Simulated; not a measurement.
# SnS: stress in a strained cell

Aim: deform SnS (zz strain of -2 %) and compute stress, forces and field gradients with LAPW, PAW and all-electron datasets made for the crystal.

Computed with an electronic-structure code (DFT PBEsol, scalar-relativistic, unless a step's input says otherwise).

**1. The system as given**

Symmetry: Fm-3m, No. 225, cubic system. The conventional cell has a = 5.800 Å, b = 5.800 Å, c = 5.800 Å, α = 90.00°, β = 90.00°, γ = 90.00°. Sn (site symmetry m-3m) is surrounded by 6 S at 2.90 Å. Around S (site symmetry m-3m) lie 6 Sn at 2.90 Å.

Coordinates:

```cif
data_structure
_symmetry_space_group_name_H-M 'P 1'
_symmetry_Int_Tables_number 1
_cell_length_a 4.1012
_cell_length_b 4.1012
_cell_length_c 4.1012
_cell_angle_alpha 60.000
_cell_angle_beta 60.000
_cell_angle_gamma 60.000
_cell_volume 48.78
loop_
_atom_site_label
_atom_site_type_symbol
_atom_site_fract_x
_atom_site_fract_y
_atom_site_fract_z
_atom_site_occupancy
Sn1 Sn 0.50000 0.50000 0.50000 1
S1 S 0.00000 0.00000 0.00000 1
```

Atoms are numbered in the order of the input: Sn1, S2.

**2. After the deformation**

Space group Fm-3m before, I4/mmm after.

**3. LAPW, all electrons**

input.yaml reads:

```yaml
crystal:
  lattice:
    - [0.0, 2.9, 2.842]
    - [2.9, 0.0, 2.842]
    - [2.9, 2.9, 0.0]
  atoms:
    - { symbol: Sn, position: [0.5, 0.5, 0.5] }
    - { symbol: S, position: [0.0, 0.0, 0.0] }
kpoints:
  mp_grid: { grid: [9, 9, 9] }
  band_path:
    path:
      - [0.0, 0.0, 0.0]
      - [0.0, 0.5, 0.5]
      - [0.25, 0.75, 0.5]
      - [0.0, 0.5, 0.0]
      - [0.0, 0.0, 0.0]
      - [0.5, 0.5, 0.0]
      - [0.3801541025, 0.6198458975, 0.0]
      - [-0.3801541025, 0.3801541025, 0.0]
      - [0.0, 0.0, 0.0]
    npoints: 5
scf:
  occupations: { method: fermi_dirac, width: 0.03 }
hamiltonian:
  xc: pbesol
  pseudopotentials: { kind: all_electron, lapw: { basis_error: 0.0005 } }
output:
  forces: true
  stress: true
  eigenvalues: true
```

Started as:

```sh
$ dft run input.yaml --threads 1 --pin off --max-ram 3072MiB --backend cpu --events-out ev --progress --plain --runs-dir out
```

The log of the run, cut to the lines that bear on the results:

```text
LAPW: plane waves up to 7.334 Å⁻¹, error target 5.0e-4 eV per atom; small_component_spin mean_spin; S in spheres of 1.263 Å, 14 of its electrons in bands, Dirac shells []; Sn in spheres of 1.579 Å, 22 of its electrons in bands, Dirac shells []
[...]
Pseudopotentials: kind: all_electron
Pseudopotential: Sn, LAPW, valence charge 22, Koelling and Harmon's equation, gaussian nucleus
Pseudopotential: S, LAPW, valence charge 14, Koelling and Harmon's equation, gaussian nucleus
Functional definition: PBEsol
[...]
Crystal: 2 atoms, lattice volume = 47.802 Å³
Basis set: ecut = 204.92190662810762 eV, 331 PW (Γ), exchange–correlation at level 2
Bands: 22, of which v1, the nominal top of the filled ones, is band 18 counted from 1 (17 counted from 0)
Symmetry: 16 space group operations
Space group: I4/mmm (ITA 139), of the structure as read, at distance tolerance 3.6e-5 Å
k-points: 75 of 729
[...]
SCF iter   1: F=—  HF=-178861.712986 eV  |F-HF|=—  |Δ(HF+E_count)|=         —  Δρ=2.85e-2  dr2=8.35e-1  ethr=2.32e-3  ⟨swp⟩=2.0  Hψ=10833  notcnv=0
[...]
SCF iter   7: F=-178861.426454 eV  HF=-178861.426454 eV  |F-HF|=2.62e-9  |Δ(HF+E_count)|=   4.58e-8  Δρ=3.58e-6  dr2=6.33e-9  ethr=1.24e-9  ⟨swp⟩=2.0  Hψ=4953  notcnv=0
[...]
NSCF: frozen V_eff on 41 k-points
SCF converged after 7 iterations
Free energy (F): -178861.426454 eV
[...]
E sigma→0 (E₀):  -178861.426453 eV
Entropy (-TS):   -0.000002 eV (-0.001 meV/atom)
Fermi energy:    11.084306 eV
[...]
--- Forces (eV/Å), atoms counted from 1 ---
  atom   1  Sn    -0.00000000     0.00000000     0.00000000
  atom   2  S      0.00000000     0.00000000     0.00000000
[...]
--- Stress (GPa, compression-positive) ---
       -1.399556       0.000000      -0.000000
        0.000000      -1.399556      -0.000000
       -0.000000      -0.000000       1.376917
  P = ⅓ Tr σ = -0.4741 GPa (-4.741 kbar)
--- Band table (eV; the first three rows and the last of 75) ---
  k-point 0: bands = ["-194.6392", "-139.6998", "-139.6998", "-139.6996", "-118.5374", "-74.3767", "-74.3767", "-74.3679", "-10.7014", "-10.6984", "-10.6984", "-10.6976", "-10.6911", "-3.3132", "6.0737", "8.0700", "8.2585", "8.2585", "15.5631", "15.5631", "16.0599", "16.6172"]
[...]
```

Run time: 21 s. Hardware: 1 thread of Intel Xeon Platinum 8175M at 2.50GHz (Skylake/Cascade Lake), shared host; peak memory 0.41 GiB.

Read from it: pressure -0.47 GPa; gap 0.38 eV.

**4. PAW with frozen cores**

input.yaml reads:

```yaml
crystal:
  lattice:
    - [0.0, 2.9, 2.842]
    - [2.9, 0.0, 2.842]
    - [2.9, 2.9, 0.0]
  atoms:
    - { symbol: Sn, position: [0.5, 0.5, 0.5] }
    - { symbol: S, position: [0.0, 0.0, 0.0] }
kpoints:
  mp_grid: { grid: [9, 9, 9] }
scf:
  occupations: { method: fermi_dirac, width: 0.03 }
hamiltonian:
  xc: pbesol
  pseudopotentials: { kind: paw }
output:
  forces: true
  stress: true
  eigenvalues: true
  efg: { contact_densities: true }
```

Started as:

```sh
$ dft run input.yaml --threads 1 --pin off --max-ram 3072MiB --backend cpu --events-out ev --progress --plain --runs-dir out
```

The log of the run, cut to the lines that bear on the results:

```text
Sn: output.efg is read without spin–orbit coupling, which moves field gradients at and beside such atoms by some per cent and up to a factor of two; PAW files take it under magnetization.noncollinear and magnetization.spin_orbit
[...]
Pseudopotentials: kind: paw
Pseudopotential: Sn, paw, valence charge 14, recommended cutoff 420 eV (normal)
Pseudopotential: S, paw, valence charge 6, recommended cutoff 420 eV (normal)
Functional definition: PBEsol
[...]
Crystal: 2 atoms, lattice volume = 47.802 Å³
Basis set: ecut = 420 eV, 925 PW (Γ), exchange–correlation on 60×60×60 points (8 copies of the dense FFT grid, shifted against one another)
Bands: 14, of which v1, the nominal top of the filled ones, is band 10 counted from 1 (9 counted from 0)
Symmetry: 16 space group operations
Space group: I4/mmm (ITA 139), of the structure as read, at distance tolerance 3.6e-5 Å
k-points: 75 of 729
[...]
--- Forces (eV/Å), atoms counted from 1 ---
  atom   1  Sn     0.00000000    -0.00000000     0.00000000
  atom   2  S      0.00000000     0.00000000    -0.00000000
[...]
--- Stress (GPa, compression-positive) ---
       -1.406470       0.000000      -0.000000
        0.000000      -1.406470      -0.000000
       -0.000000       0.000000       1.371671
  P = ⅓ Tr σ = -0.4804 GPa (-4.804 kbar)
--- PAW observables at the nuclei: V_zz in 10²¹ V/m², potentials from the cell's mean, atoms counted from 1 ---
  atom   1  Sn V_zz =    -2.839172   η = 0.0000   by run symmetry: allowed
            electrostatic potential = -8171.449647 V   contact ρ = 1234704.824228 e/Å³
  atom   2  S  V_zz =    -0.183220   η = 0.0000   by run symmetry: allowed
            electrostatic potential = -1635.206315 V   contact ρ = 19705.184217 e/Å³
--- Band table (eV; the first three rows and the last of 75) ---
  k-point 0: bands = ["-12.7258", "-12.7219", "-12.7219", "-12.7219", "-12.7142", "-5.3367", "4.0496", "6.0473", "6.2356", "6.2356", "13.5394", "13.5394", "14.0365", "14.5940"]
[...]
```

Run time: 6 s. Hardware: 1 thread of Intel Xeon Platinum 8175M at 2.50GHz (Skylake/Cascade Lake), shared host; peak memory 0.45 GiB.

Result: pressure -0.48 GPa; gap on the k mesh 0.56 eV (an odd mesh misses the zone boundary); Vzz Sn1 -2.84 (η = 0.00), S2 -0.18 (η = 0.00) (10²¹ V/m²).

**5. Datasets made for this crystal**

Changes to input.yaml since step 4:

```diff
@@ -14,3 +14,3 @@
   xc: pbesol
-  pseudopotentials: { kind: paw }
+  pseudopotentials: { kind: all_electron, datasets: crystal }
 output:
```

Started as:

```sh
$ dft run input.yaml --threads 1 --pin off --max-ram 3072MiB --backend cpu --events-out ev --progress --plain --runs-dir out
```

The log of the run, cut to the lines that bear on the results:

```text
[...]
Sn: output.efg is read without spin–orbit coupling, which moves field gradients at and beside such atoms by some per cent and up to a factor of two; PAW files take it under magnetization.noncollinear and magnetization.spin_orbit
[...]
Pseudopotentials: kind: all_electron
Pseudopotential: Sn, paw, valence charge 14, recommended cutoff 260 eV (normal), Koelling and Harmon's equation, gaussian nucleus
Pseudopotential: S, paw, valence charge 6, recommended cutoff 260 eV (normal), Koelling and Harmon's equation, gaussian nucleus
Functional definition: PBEsol
[...]
Crystal: 2 atoms, lattice volume = 47.802 Å³
Basis set: ecut = 260 eV, 459 PW (Γ), exchange–correlation on 48×48×48 points (8 copies of the dense FFT grid, shifted against one another)
Bands: 14, of which v1, the nominal top of the filled ones, is band 10 counted from 1 (9 counted from 0)
Symmetry: 16 space group operations
[...]
--- Forces (eV/Å), atoms counted from 1 ---
  atom   1  Sn    -0.00000000    -0.00000000    -0.00000000
  atom   2  S      0.00000000     0.00000000     0.00000000
[...]
--- Stress (GPa, compression-positive) ---
       -1.399587       0.000000      -0.000000
        0.000000      -1.399587      -0.000000
       -0.000000      -0.000000       1.376896
  P = ⅓ Tr σ = -0.4741 GPa (-4.741 kbar)
--- PAW observables at the nuclei: V_zz in 10²¹ V/m², potentials from the cell's mean, atoms counted from 1 ---
  atom   1  Sn V_zz =    -2.921271   η = 0.0000   by run symmetry: allowed
            electrostatic potential = -8169.499076 V   contact ρ = 1234604.577350 e/Å³
  atom   2  S  V_zz =    -0.179533   η = 0.0000   by run symmetry: allowed
            electrostatic potential = -1633.774448 V   contact ρ = 19723.127389 e/Å³
--- Band table (eV; the first three rows and the last of 75) ---
  k-point 0: bands = ["-10.7012", "-10.6983", "-10.6983", "-10.6976", "-10.6913", "-3.3132", "6.0738", "8.0700", "8.2584", "8.2584", "15.5632", "15.5632"]
[...]
```

Run time: 11 s. Hardware: 1 thread of Intel Xeon Platinum 8175M at 2.50GHz (Skylake/Cascade Lake), shared host; peak memory 0.49 GiB.

Result: pressure -0.47 GPa; gap on the k mesh 0.56 eV (an odd mesh misses the zone boundary); Vzz Sn1 -2.92 (η = 0.00), S2 -0.18 (η = 0.00) (10²¹ V/m²).

**6. Stress and forces compared**

Stress (GPa, compression positive):

| method | xx | yy | zz | yz | xz | xy |
| --- | --- | --- | --- | --- | --- | --- |
| LAPW | -1.40 | -1.40 | 1.38 | 0.00 | 0.00 | 0.00 |
| PAW | -1.41 | -1.41 | 1.37 | 0.00 | 0.00 | 0.00 |
| crystal datasets | -1.40 | -1.40 | 1.38 | 0.00 | 0.00 | 0.00 |

```
          method  pressure (GPa)  gap on the k mesh (eV)  Vzz Sn1 (10²¹ V/m²)  Vzz S2 (10²¹ V/m²)  SCF cycles, all passes
            LAPW           -0.47                    0.56                    –                   –                       7
             PAW           -0.48                    0.56                -2.84               -0.18                       6
crystal datasets           -0.47                    0.56                -2.92               -0.18                       8
```

**7. Summary of results**

```
                                 quantity                                              value
                                 pressure  LAPW -0.47, PAW -0.48, crystal datasets -0.47 GPa
largest shear or deviatoric stress (LAPW)                                           1.85 GPa
```

The largest part of the stress beyond the pressure is 1.85 GPa in size, in the zz component; the atoms are carried along and not relaxed. No run of the undeformed cell stands beside it, so the pressure holds what the given cell had before the change. PAW: stress within 0.01 GPa of LAPW. Crystal datasets: stress within 0.01 GPa of LAPW.
